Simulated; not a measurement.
**Zr$_{2}$Ga (I4/mcm) under several functionals**

Plane-wave DFT with scalar-relativistic PAW potentials. The same structure was relaxed (cell and atoms, symmetry kept) in separate runs at each level. No spin polarisation.

```tsv
level	cutoff (eV)	k mesh	V (Å³/atom)	a (Å)	c (Å)	B0 (GPa)
LDA	420	8×8×8	19.157	6.555	5.350	–
PBEsol	420	8×8×8	19.708	6.625	5.388	116
PBE+D3(BJ)	420	8×8×8	19.736	6.631	5.386	–
r2SCAN	500	8×8×8	20.348	6.704	5.432	112
```

**Question.** Where does PBE (420 eV, k mesh 8×8×8) fall?

**Answer.** V (Å³/atom) 20.478, a (Å) 6.717, c (Å) 5.447, B0 (GPa) 107. Its volume is the largest of the set. The usual order of volumes, LDA < PBEsol < PBE, holds here (19.157, 19.708, 20.478 Å³/atom). As a rule LDA overbinds; PBEsol, built on the gradient expansion of slowly varying densities, lies between LDA and PBE; PBE's stronger gradient term for exchange weakens bonds. Adding D3 to PBE changes the volume by -3.6 %; the term is attractive, so it pulls cells in. In metals the pairwise form ignores screening by the conduction electrons, so it can pull in too far. r2SCAN lies 0.6 % under PBE in volume. B0 goes from 115.8 to 107.2 GPa as the volume grows by 3.9 %; on one curve with B' = 3.8 the volume alone, B ∝ V^(−B'), would give 100.1 GPa, and the rest of the difference is the functional's own stiffness.

Run times: 26 of the runs behind this (inputs of 6 atoms) took 67 s to 3.3 min of wall time each (median 83 s), on one thread of Arm Neoverse V1 or Intel Xeon Platinum 8488C (Sapphire Rapids), where recorded. For example: PBE fixed-volume relaxation (7 runs), 67 to 86 s each; r2SCAN cell relaxation, 3.3 min. Each time covers all that its run computed. Some hosts were shared, so the times are rough. The program was a development build.
